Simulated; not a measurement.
The system is ScF3.

```
Sc F
1.0
     4.01245    0.00000    0.00000
     0.00000    4.01245    0.00000
     0.00000    0.00000    4.01245
Sc F
1 3
Cartesian
  0.0000 0.0000 0.0000
  0.0000 0.0000 2.0062
  0.0000 2.0062 0.0000
  2.0062 0.0000 0.0000
```

Base run:

| Item | Value |
| --- | --- |
| Program | unnamed code |
| Functional | PBEsol |
| Potentials or basis | all-electron LAPW, scalar-relativistic |
| Cutoff | 355 eV (chosen from the basis error) |
| Basis error allowed | 0.002 eV/atom |
| k mesh | 7 × 7 × 7 |
| Occupations | fermi-dirac, width 0.05 eV |
| Spin | no spin polarisation |
| Hubbard terms | Sc d U = 2 eV |

Its results: band gap on the k mesh 6.78 eV, indirect (least direct gap 7.30 eV); pressure 2.1 GPa.

After a change of settings the same cell gave: band gap on the k mesh 7.29 eV, indirect (least direct gap 7.82 eV); pressure 3.7 GPa. Which change was it?
A. hubbard terms from Sc d U = 2 eV to Sc d U = 6 eV
B. hubbard terms from Sc d U = 2 eV to none
C. hubbard terms from Sc d U = 2 eV to Sc d U = 4 eV

C.

Caveats: U is the effective U less J, on atomic orbitals that reach past the spheres; an odd mesh through Γ misses points on the zone boundary, where band edges often lie.

Timing: 5 timed runs behind this (inputs of 4 atoms) took 13 to 21 s of wall time each (median 20 s), on 2 threads of Intel Xeon at 2.5 GHz (Skylake/Cascade Lake). Launch command: `dft run input.yaml --threads 2 --pin off --max-ram 8192MiB --backend cpu --events-out ev --progress --plain --runs-dir out`. The hosts were shared, and the program was a development build.
